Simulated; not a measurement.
# ZrC (Fm-3m): notebook

The runs below take ZrC through phonons, band structure, with LDA, PBE.

Program: an electronic-structure code. These are calculated values, not measurements. Logs are shortened: lines on timing, memory, paths and dates and some standing lists are left out, and cuts for length are marked.

## (1) The crystal as given

Symmetry: Fm-3m, No. 225, cubic system. Conventional cell: a = 4.730 Å, b = 4.730 Å, c = 4.730 Å, α = 90.00°, β = 90.00°, γ = 90.00°. Around Zr (site symmetry m-3m) lie 6 C at 2.37 Å. C (site symmetry m-3m) is surrounded by 6 Zr at 2.37 Å.

## (2) Phonons, LDA

input.yaml

```yaml
crystal:
  lattice:
    - [0.0, 2.365, 2.365]
    - [2.365, 0.0, 2.365]
    - [2.365, 2.365, 0.0]
  atoms:
    - { symbol: Zr, position: [0.5, 0.5, 0.5] }
    - { symbol: C, position: [0.0, 0.0, 0.0] }
kpoints:
  mp_grid: { grid: [7, 7, 7] }
scf:
  occupations: { method: fermi_dirac, width: 0.05 }
hamiltonian:
  xc: lda
  pseudopotentials: { kind: all_electron, lapw: { basis_error: 0.001 } }
output: {}
phonons:
  method: fd
  supercell: [1, 1, 1]
```

Potentials or basis: all-electron LAPW, scalar-relativistic.

On the command line:

```
$ dft run input.yaml --threads 1 --pin off --max-ram 3072MiB --backend cpu --events-out ev --progress --plain --runs-dir out
```

Standard output:

```text
Warning: RAYON_NUM_THREADS=1 ignored (pool sized by the plan → 1); use --threads N
LAPW: plane waves up to 8.376 Å⁻¹, error target 1.0e-3 eV per atom; small_component_spin mean_spin; C in spheres of 1.023 Å, 6 of its electrons in bands, Dirac shells []; Zr in spheres of 1.271 Å, 30 of its electrons in bands, Dirac shells [] (how accurate: hamiltonian.pseudopotentials.lapw.basis_error, Limitations)
Engine: dft, aarch64-unknown-linux-gnu
Pseudopotentials: kind: all_electron
Pseudopotential: Zr, LAPW, valence charge 30, lapw/all_electron/scalar/gaussian/Zr, Koelling and Harmon's equation, gaussian nucleus
Pseudopotential: C, LAPW, valence charge 6, lapw/all_electron/scalar/gaussian/C, Koelling and Harmon's equation, gaussian nucleus
Functional definition: SPW92
  exchange = slater_x
  correlation = pw_c
Crystal: 2 atoms, lattice volume = 26.456 Å³
Basis set: ecut = 267.2791337920316 eV, 259 PW (Γ), exchange–correlation at level 2
Bands: 22, of which v1, the nominal top of the filled ones, is band 18 counted from 1 (17 counted from 0)
Symmetry: 48 space group operations
k-points: 20 of 343
Non-local potential: Zr, projectors of the file, none
Non-local potential: C, projectors of the file, none
Initial density: superposition of atomic densities (chi_scale 0.1, normalization cell, long waves kept (reshape's long-wave potential 0.00 eV rms))
Initial wavefunctions: plane waves of lowest kinetic energy (no species holds an atomic orbital)
Functional: x = slater, c = lda
iter 1 solved again at ethr=1.64e-2 eV; its pass at ethr=1.00e-1 eV (dr2=5.92e0 eV) is discarded
SCF iter   1: F=—  HF=-98853.540863 eV  |F-HF|=—  |Δ(HF+E_count)|=         —  Δρ=1.23e-1  dr2=5.92e0  ethr=1.64e-2  ⟨swp⟩=2.0  Hψ=2832  notcnv=0
preconditioner: auto → none  [insulator: Δε(μ)=0.343 eV  Ē_g=18.147 eV  σ=0.050 eV  W_gap=0.57  n_scr=14 (ndim 8)  ℏωp=27.0 eV  f_vac=0.000  D(μ)=0.22/eV (n_scr^D=0)  ε∞_Penn≈3.2]
SCF iter   2: F=—  HF=-98853.120910 eV  |F-HF|=—  |Δ(HF+E_count)|=   4.20e-1  Δρ=9.46e-2  dr2=3.30e0  ethr=1.64e-2  ⟨swp⟩=2.9  Hψ=1286  notcnv=0
iter 3 solved again at ethr=7.07e-5 eV; its pass at ethr=9.16e-3 eV (dr2=2.55e-2 eV) is discarded
SCF iter   3: F=—  HF=-98851.640971 eV  |F-HF|=—  |Δ(HF+E_count)|=    1.48e0  Δρ=1.11e-2  dr2=2.57e-2  ethr=7.07e-5  ⟨swp⟩=2.1  Hψ=2220  notcnv=0
SCF iter   4: F=—  HF=-98851.628687 eV  |F-HF|=—  |Δ(HF+E_count)|=         —  Δρ=3.50e-3  dr2=4.22e-3  ethr=7.07e-5  ⟨swp⟩=2.0  Hψ=1394  notcnv=0
the basis was enlarged: its passes take 129.0 KiB over the memory plan, 1 of 1 planned eigensolver slots
SCF iter   5: F=—  HF=-98851.628018 eV  |F-HF|=—  |Δ(HF+E_count)|=   6.69e-4  Δρ=1.11e-3  dr2=2.73e-4  ethr=1.17e-5  ⟨swp⟩=2.0  Hψ=1347  notcnv=0
SCF iter   6: F=—  HF=-98851.627518 eV  |F-HF|=—  |Δ(HF+E_count)|=   4.99e-4  Δρ=2.97e-4  dr2=2.14e-5  ethr=7.57e-7  ⟨swp⟩=2.3  Hψ=1354  notcnv=0
SCF iter   7: F=—  HF=-98851.627484 eV  |F-HF|=—  |Δ(HF+E_count)|=   3.47e-5  Δρ=8.50e-5  dr2=1.67e-6  ethr=5.93e-8  ⟨swp⟩=2.1  Hψ=1350  notcnv=0
SCF iter   8: F=—  HF=-98851.627481 eV  |F-HF|=—  |Δ(HF+E_count)|=   2.62e-6  Δρ=3.50e-6  dr2=2.20e-9  ethr=4.64e-9  ⟨swp⟩=2.5  Hψ=1363  notcnv=0
[... 21 lines left out ...]
SCF iter   3: F=—  HF=-98851.627197 eV  |F-HF|=—  |Δ(HF+E_count)|=   4.12e-7  Δρ=4.32e-5  dr2=2.04e-7  ethr=1.43e-8  ⟨swp⟩=3.0  Hψ=2814  notcnv=0
SCF iter   4: F=—  HF=-98851.627197 eV  |F-HF|=—  |Δ(HF+E_count)|=   2.21e-7  Δρ=1.21e-5  dr2=4.06e-8  ethr=5.66e-10  ⟨swp⟩=2.0  Hψ=2706  notcnv=0
SCF iter   5: F=—  HF=-98851.627197 eV  |F-HF|=—  |Δ(HF+E_count)|=   1.34e-9  Δρ=8.04e-6  dr2=2.36e-8  ethr=1.13e-10  ⟨swp⟩=2.9  Hψ=2769  notcnv=0
SCF iter   6: F=—  HF=-98851.627197 eV  |F-HF|=—  |Δ(HF+E_count)|=   8.00e-9  Δρ=2.07e-6  dr2=1.45e-9  ethr=6.55e-11  ⟨swp⟩=2.0  Hψ=2705  notcnv=0
SCF iter   7: F=-98851.627197 eV  HF=-98851.627197 eV  |F-HF|=2.91e-11  |Δ(HF+E_count)|=  4.66e-10  Δρ=2.61e-7  dr2=2.22e-11  ethr=5.83e-12 (applied; sched 4.02e-12)  ⟨swp⟩=2.0  Hψ=2705  notcnv=0
SCF 3 converged in 7 iterations: F = -98851.627197 eV  dr2 = 2.22e-11
SCF converged after 9 iterations
Free energy (F): -98851.627481 eV
Harris-Foulkes:  -98851.627481 eV  (|F-HF|=2.91e-11)
Internal energy: -98851.623803 eV  (E = F + TS)
E sigma→0 (E₀):  -98851.625642 eV
Entropy (-TS):   -0.003678 eV (-1.839 meV/atom)
Fermi energy:    15.843426 eV
--- Per-component energies (eV) ---
  E_band       = -4574.006197
  E_kinetic    = 102027.750537
  E_xc         = -3141.707835
  E_electrostatic = -197737.666505  (all electrons and nuclei)
  E_smearing   = -0.003678  (= −TS)
  E_closure    = 0.000000  (closes the sum)
  E_atoms      = -98831.595125  (free atoms, spherical and without spin; not in F)
  Σ components = -98851.627481   (vs F -98851.627481, Δ=0.00e0)
  Basis errors (estimates in eV, not in F): energy 3.7e-4 per atom: plane waves 3.4e-4 (2.0e-4 summed), levels above the bands 4.6e-27, relativity 7.1e-9, radial functions 2.7e-5, core shells 2.2e-12; eigenvalues (radial functions only) 2.1e-6; not estimated: angular momenta, meshes, grids; target (lapw.basis_error) 1.0e-3; muffin-tin radii C 1.023 Å, Zr 1.271 Å
--- Forces (eV/Å), atoms counted from 1 ---
  atom   1  Zr     0.00000000    -0.00000000     0.00000000
  atom   2  C     -0.00000000     0.00000000     0.00000000
  max |Σ_I F_I| component: 2.04e-30 eV/Å
--- Band table (eV; the first three rows and the last of 20) ---
  k-point 0: bands = ["-380.8426", "-294.4362", "-294.4362", "-294.4362", "-245.9381", "-152.2591", "-152.2591", "-152.2591", "-152.2450", "-152.2450", "-32.1250", "-9.8980", "-9.8980", "-9.8980", "4.7890", "16.8318", "16.8318", "16.8318", "16.9233", "16.9233", "16.9233", "18.6357"]
  k-point 1: bands = ["-380.8426", "-294.4362", "-294.4362", "-294.4362", "-245.9381", "-152.2591", "-152.2591", "-152.2591", "-152.2450", "-152.2450", "-32.1073", "-10.0599", "-9.9126", "-9.9126", "5.2319", "14.8650", "15.3033", "15.3033", "17.5248", "17.5248", "17.9971", "20.4844"]
  k-point 2: bands = ["-380.8426", "-294.4362", "-294.4362", "-294.4362", "-245.9381", "-152.2591", "-152.2591", "-152.2591", "-152.2450", "-152.2450", "-32.0673", "-10.4063", "-9.9450", "-9.9450", "6.3523", "12.6707", "13.8700", "13.8700", "18.7106", "18.7106", "18.8765", "23.1956"]
  k-point 19: bands = ["-380.8426", "-294.4362", "-294.4362", "-294.4362", "-245.9381", "-152.2591", "-152.2591", "-152.2591", "-152.2450", "-152.2450", "-32.0013", "-10.4147", "-10.3849", "-10.1366", "6.7345", "12.8353", "13.5752", "13.8473", "18.4660", "19.6639", "21.3142", "22.9367"]
--- Phonons: 2 displaced members + reference (amplitude 0.01 Å, Σ member SCF iterations 13) ---
  symmetry images taken by strict's conditions (phonons.symmetry_images: auto; settled by no image being taken that strict refuses)
  ASR residual: 7.693e-4 → 0.000e0 eV/Å²; symmetrization residual: 2.206e-5 eV/Å²
  largest component of a force at the reference: 2.5e-30 eV/Å
  ASR residual per site (eV/Å²): 2.54e-5 7.69e-4
  Γ frequencies (cm⁻¹): 0.00 0.00 0.00 381.45 381.45 381.45
  density of states and harmonic sums: on the 22×22×22 q-mesh, interpolated from the force constants of a 1×1×1 supercell (no non-analytic term)
  largest difference from the sums on the solved wave vectors: F 4.80e-1 eV, S 7.38e-4 and C_V 2.58e-4 eV/K
  zero-point energy: 0.089107 eV/cell   skipped modes (ω ≤ 0): 3   left out of the sums: 4.70e-5 of the cell's modes: C_V's classical limit lies that fraction below 3 k_B per atom; for a crystal, a wire or a layer, F and S can be off by more, and a phonons.interpolated_qmesh denser along its periods is the remedy for the sampling
```

It took 15 s on 1 thread of Arm Neoverse V2, shared host; peak memory 0.27 GiB.

What came out:

* Free energy: -98851.6275 eV
* Band gap on the k mesh: none (metal or under the smearing width)
* Highest phonon frequency at Γ: 381 cm⁻¹

Levels at points of the mesh, in eV from the Fermi level:
| k point | band 16 | band 17 | band 18 | band 19 | band 20 | band 21 |
| --- | --- | --- | --- | --- | --- | --- |
| (0.00, 0.00, 0.00) | 0.99 | 0.99 | 0.99 | 1.08 | 1.08 | 1.08 |

Phonon frequencies in cm⁻¹ (negative: imaginary):
```tsv
q point	frequencies
(0.000, 0.000, 0.000)	0 0 0 381 381 381
```

Caveat: the k mesh is thin for a metal, which can move the energy by tens of meV per atom; a metal's response needs a denser mesh.

## (3) Band structure, PBE, spin-orbit coupling, no magnetisation

input.yaml

```yaml
crystal:
  lattice:
    - [0.0, 2.365, 2.365]
    - [2.365, 0.0, 2.365]
    - [2.365, 2.365, 0.0]
  atoms:
    - { symbol: Zr, position: [0.5, 0.5, 0.5] }
    - { symbol: C, position: [0.0, 0.0, 0.0] }
kpoints:
  mp_grid: { grid: [7, 7, 7] }
  band_path:
    path:
      - [0.0, 0.0, 0.0]
      - [0.5, 0.0, 0.5]
      - [0.5, 0.25, 0.75]
      - [0.375, 0.375, 0.75]
      - [0.0, 0.0, 0.0]
      - [0.5, 0.5, 0.5]
      - [0.625, 0.25, 0.625]
      - [0.5, 0.25, 0.75]
    npoints: 12
scf:
  occupations: { method: fermi_dirac, width: 0.05 }
hamiltonian:
  xc: pbe
  pseudopotentials: { kind: all_electron, lapw: { basis_error: 0.001 } }
magnetization:
  noncollinear: true
  spin_orbit: true
output:
  forces: true
  stress: true
  eigenvalues: true
```

Potentials or basis: all-electron LAPW, relativistic spinors.

On the command line:

```
$ dft run input.yaml --threads 1 --pin off --max-ram 3072MiB --backend cpu --events-out ev --progress --plain --runs-dir out
```

Standard output:

```text
Warning: RAYON_NUM_THREADS=1 ignored (pool sized by the plan → 1); use --threads N
LAPW: plane waves up to 8.234 Å⁻¹, error target 1.0e-3 eV per atom; Dirac's equation on spinors; C in spheres of 1.050 Å, 6 of its electrons in bands; Zr in spheres of 1.315 Å, 30 of its electrons in bands (how accurate: hamiltonian.pseudopotentials.lapw.basis_error, Limitations)
[... 2 set-up lines as earlier in the session ...]
Pseudopotential: Zr, LAPW, valence charge 30, lapw/all_electron/dirac/gaussian/Zr, Dirac's equation, gaussian nucleus
Pseudopotential: C, LAPW, valence charge 6, lapw/all_electron/dirac/gaussian/C, Dirac's equation, gaussian nucleus
[... 55 lines left out ...]
--- Forces (eV/Å), atoms counted from 1 ---
  atom   1  Zr    -0.00000000     0.00000000    -0.00000000
  atom   2  C     -0.00000000    -0.00000000    -0.00000000
  max |Σ_I F_I| component: 1.00e-24 eV/Å
--- Stress (GPa, compression-positive) ---
       -2.891856       0.000000       0.000000
        0.000000      -2.891856       0.000000
        0.000000       0.000000      -2.891856
  P = ⅓ Tr σ = -2.8919 GPa (-28.919 kbar)
--- Band table (eV; the first three rows and the last of 20) ---
  k-point 0: bands = ["-381.8122", "-381.8122", "-304.0697", "-304.0697", "-290.4021", "-290.4021", "-290.4021", "-290.4021", "-248.4657", "-248.4657", "-153.3753", "-153.3753", "-153.3753", "-153.3753", "-150.8837", "-150.8837", "-150.8761", "-150.8761", "-150.8761", "-150.8761", "-31.9883", "-31.9883", "-10.9451", "-10.9451", "-9.1530", "-9.1530", "-9.1530", "-9.1530", "4.9348", "4.9348", "17.0663", "17.0663", "17.1258", "17.1258", "17.1258", "17.1258", "17.2344", "17.2344", "17.2344", "17.2344", "17.3078", "17.3078", "18.9336", "18.9336"]
  k-point 1: bands = ["-381.8122", "-381.8122", "-304.0697", "-304.0697", "-290.4021", "-290.4021", "-290.4021", "-290.4021", "-248.4657", "-248.4657", "-153.3753", "-153.3753", "-153.3753", "-153.3753", "-150.8837", "-150.8837", "-150.8761", "-150.8761", "-150.8761", "-150.8761", "-31.9709", "-31.9709", "-11.0017", "-11.0017", "-9.2699", "-9.2699", "-9.1680", "-9.1680", "5.3712", "5.3712", "15.1498", "15.1498", "15.5840", "15.5840", "15.5922", "15.5922", "17.8525", "17.8525", "17.8540", "17.8540", "18.3064", "18.3064", "20.7747", "20.7747"]
  k-point 2: bands = ["-381.8122", "-381.8122", "-304.0697", "-304.0697", "-290.4021", "-290.4021", "-290.4021", "-290.4021", "-248.4657", "-248.4657", "-153.3753", "-153.3753", "-153.3753", "-153.3753", "-150.8837", "-150.8837", "-150.8761", "-150.8761", "-150.8761", "-150.8761", "-31.9315", "-31.9315", "-11.1426", "-11.1426", "-9.5013", "-9.5013", "-9.2012", "-9.2012", "6.4724", "6.4724", "12.9420", "12.9420", "14.1467", "14.1467", "14.1626", "14.1626", "19.0272", "19.0272", "19.0368", "19.0368", "19.1919", "19.1919", "23.4872", "23.4872"]
  k-point 19: bands = ["-381.8122", "-381.8122", "-304.0697", "-304.0697", "-290.4021", "-290.4021", "-290.4021", "-290.4021", "-248.4657", "-248.4657", "-153.3753", "-153.3753", "-153.3753", "-153.3753", "-150.8837", "-150.8837", "-150.8761", "-150.8761", "-150.8761", "-150.8761", "-31.8666", "-31.8666", "-11.3084", "-11.3084", "-9.6781", "-9.6781", "-9.4866", "-9.4866", "6.8318", "6.8318", "13.1176", "13.1176", "13.8344", "13.8344", "14.1318", "14.1318", "18.7803", "18.7803", "19.9825", "19.9825", "21.6286", "21.6286", "23.1886", "23.1886"]
```

bands.tsv:

```text
[... 99 lines left out ...]
```

Run time: 63 s. Hardware: 1 thread of Arm Neoverse V1, shared host; peak memory 0.35 GiB.

Results:

| Item | Value |
| --- | --- |
| Free energy | -98977.3042 eV |
| Pressure | -2.9 GPa |
| Band gap along the path | none (metal or under the smearing width) |

Levels at the corners of the path, in eV from the Fermi level:
```
point  band 33  band 34  band 35  band 36  band 37  band 38  band 39  band 40
    Γ     1.01     1.01     1.01     1.01     1.11     1.11     1.11     1.11
    X    -1.65    -1.65     0.04     0.04     0.16     0.16     4.40     4.40
    W    -2.35    -2.35    -2.21    -2.21     3.28     3.28     3.29     3.29
    K    -2.24    -2.24    -1.49    -1.49     1.54     1.54     4.82     4.82
    Γ     1.01     1.01     1.01     1.01     1.11     1.11     1.11     1.11
    L    -2.83    -2.83    -2.81    -2.81     4.45     4.45     4.46     4.46
    U    -2.24    -2.24    -1.49    -1.49     1.54     1.54     4.82     4.82
    W    -2.35    -2.35    -2.21    -2.21     3.28     3.28     3.29     3.29
```

Caveat: the k mesh is thin for a metal, which can move the energy by tens of meV per atom.

[end of part 1 of 2]
